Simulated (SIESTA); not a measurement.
A run of SIESTA 5.4.2:

ZnCdTe.fdf

```
SystemName                      ZnCdTe
SystemLabel                     ZnCdTe
NumberOfSpecies                 3
NumberOfAtoms                   6
%block ChemicalSpeciesLabel
  1  52 Te
  2  48 Cd
  3  30 Zn
%endblock ChemicalSpeciesLabel

LatticeConstant                 1.0 Ang
%block LatticeVectors
     3.6103990469    -3.6571297558     0.0000000000
     3.6103990469     3.6571297558     0.0000000000
    -3.1147377926     0.0000000000     6.1157316204
%endblock LatticeVectors
AtomicCoordinatesFormat         Fractional
%block AtomicCoordinatesAndAtomicSpecies
     0.9567760000     0.7148760000     0.7783920000  1  Te
     0.7148760000     0.9567760000     0.2783920000  1  Te
     0.4385200000     0.2824110000     0.5792780000  2  Cd
     0.2824110000     0.4385200000     0.0792780000  2  Cd
     0.0480270000     0.5828070000     0.3923310000  3  Zn
     0.5828070000     0.0480270000     0.8923310000  3  Zn
%endblock AtomicCoordinatesAndAtomicSpecies

%block kgrid.MonkhorstPack
    6   0   0  0.0
    0   6   0  0.0
    0   0   5  0.0
%endblock kgrid.MonkhorstPack
XC.Functional                   GGA
XC.Authors                      PBEsol
PAO.BasisSize                   TZDP
PAO.EnergyShift                 0.003 Ry
Mesh.Cutoff                     800 Ry
OccupationFunction              FD
ElectronicTemperature           0.05 eV
MaxSCFIterations                120
SCF.MustConverge                false
SCF.Mixer.Method                Pulay
SCF.Mixer.Weight                0.25
SCF.Mixer.History               8
SCF.DM.Tolerance                5.0e-05
SCF.H.Tolerance                 1.0e-03 eV
WriteForces                     true
Charge.Mulliken                 end
BandLinesScale                  ReciprocalLatticeVectors
%block BandLines
    1    0.000000   0.000000   0.000000  \Gamma
   11   -0.448651  -0.448651   0.784915  Y
    2   -0.489136  -0.489136   0.717700  F
    3   -0.500000  -0.500000   0.500000  L
    2   -0.418801  -0.581199   0.500000  I
    1    0.418801  -0.418801  -0.500000  I1
    9    0.000000   0.000000  -0.500000  Z
    9   -0.408167  -0.408167  -0.147869  H
    5   -0.510864  -0.510864   0.282300  F1
    1    0.408167  -0.591833   0.147869  H1
    2    0.448651  -0.551349   0.215085  Y1
    2    0.500000  -0.500000   0.000000  X
   10    0.000000   0.000000   0.000000  \Gamma
    8    0.000000  -0.500000   0.500000  N
    1    0.000000  -0.500000   0.000000  M
    8    0.000000   0.000000   0.000000  \Gamma
%endblock BandLines
%block PAO.PolarizationScheme
  Te non-perturbative
  Cd non-perturbative
  Zn non-perturbative
%endblock PAO.PolarizationScheme
%block PAO.Basis
  Te 4
  n=5 0 3
    5.613 0.000 0.000
  n=5 1 3
    7.253 0.000 0.000
  n=4 2 2
    3.260 0.000
  n=5 2 2
    7.253 0.000
  Cd 5
  n=4 0 2
    2.625 0.000
  n=5 0 3
    7.504 0.000 0.000
  n=4 1 2
    2.973 0.000
  n=5 1 2
    7.504 0.000
  n=4 2 3
    4.584 0.000 0.000
  Zn 5
  n=3 0 2
    2.276 0.000
  n=4 0 3
    6.317 0.000 0.000
  n=3 1 2
    2.537 0.000
  n=4 1 2
    6.317 0.000
  n=3 2 3
    4.164 0.000 0.000
%endblock PAO.Basis
```

Potentials or basis: PseudoDojo 0.4 standard (PBEsol files), TZDP (energy shift 0.003 Ry; two zetas on semicore shells).

The run is started by

```sh
$ siesta ZnCdTe.fdf > ZnCdTe.out 2>&1
```

Hardware: 1 thread of Arm Neoverse V2, on a shared host.

Estimate the wall time of this run.

Run time: 2.7 min on 1 thread of Arm Neoverse V2 (shared host), peak memory 0.66 GiB. Counts: scf iterations 11, k points 96, bands 192.
